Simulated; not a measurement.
# Notes on LaSF

```xyz
6
Lattice="4.0287 0.0000 0.0000 0.0000 4.0287 0.0000 0.0000 0.0000 6.9780" Properties=species:S:1:pos:R:3 pbc="T T T"
La    1.0072    1.0072    1.6053
La    3.0215    3.0215    5.3727
S     1.0072    1.0072    4.5385
S     3.0215    3.0215    2.4395
F     3.0215    1.0072    0.0000
F     1.0072    3.0215    0.0000
```

Level: r2SCAN, no spin polarisation; 500 eV; 6×6×4 Γ-centred mesh; gaussian occupations (width 0.0157 eV); the program, fixed geometry.

**Electronic structure.** The gap is 1.83 eV, direct at the points sampled. A semilocal functional usually gives too small a gap.
**Band edges.** Within 0.7 eV of the edges, the states project mainly on S p (82 %) below the gap and on La d (65 %) and La f (25 %) above it.
**Forces.** Nearly at rest: the largest force is 0.032 eV/Å.
**Formation energy.** -3.46 eV an atom against the elements' usual phases (free molecules for gases, crystals otherwise, with no correction for O₂ or N₂), so it is bound against them; other compounds may still compete. Relaxing would lower it.

Origin: a database entry at a rescaled volume. Caveats: f levels without a U or exact exchange are poorly placed.

The run behind this (6 atoms in its input) took 35 s (wall time) on one thread (processor not recorded). The program was a development build.
